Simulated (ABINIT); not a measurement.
Runs of ABINIT 10.8.3 (patched build) on Te2Pd (Merenskyite). The structure is trigonal, space group P-3m1 (No. 164). Conventional cell: a = 4.037 Å, b = 4.037 Å, c = 5.126 Å, α = 90.00°, β = 90.00°, γ = 120.00°. Te (site symmetry 3m) has 3 Pd at 2.66 Å as nearest neighbours. Around Pd (site symmetry -3m) lie 6 Te at 2.66 Å. 

| task | level | potentials or basis | k mesh | mesh quality | gap on the mesh (eV) | pressure (GPa) | largest force (eV/Å) |
| --- | --- | --- | --- | --- | --- | --- | --- |
| band structure | BP86 | JTH PAW PBE v2.0 | 8 × 8 × 5 | not flagged | none | (a) | 1.13 |
| single point | LDA | JTH PAW LDA v2.0 | 10 × 10 × 6 | not flagged | none | 1.2 | (c) |
| band structure | AM05 | JTH PAW PBE v2.0 | 8 × 8 × 5 | not flagged | none | 3.2 | 0.75 |
| single point | PBEsol | JTH PAW PBE v2.0 | 3 × 3 × 2 | coarse | none | (b) | 0.76 |
| band structure | LDA | JTH PAW LDA v2.0 | 8 × 8 × 5 | not flagged | none | 1.2 | 0.70 |

Alike in all rows: no spin polarisation; cell as given; cutoff (eV) 626; smearing fermi-dirac 0.05 eV.

**Question.** Estimate the missing entries.

**Answer.** (a) 8.8; (b) 4.7; (c) 0.69.

Caveats: some runs use coarse meshes; the cell's inner coordinates are idealised or old, which leaves forces on the atoms; the PAW data sets were made with another functional, which shifts forces and pressure a little (some runs); spin-orbit coupling is left out, which moves the levels of the heavy elements (some runs).

A k mesh can miss the band edges, and the runs leave out spin-orbit coupling on Pd, Te.

A gap of «none» marks a metal or a gap under the smearing width.

Runs at the PBE level aren't shown here.

Wall-clock times with 3 atoms in the input: PBEsol single point, 33 s; BP86 band structure, 3.7 min; AM05 band structure, 3.8 min; LDA band structure, 4.4 min; LDA single point, 4.4 min. They ran on one thread of Arm Neoverse V2. Launch command: `abinit run.abi > log 2>&1`. The times give a sense of scale, and aren't a controlled comparison. The hosts were shared with other jobs, which can slow a run.
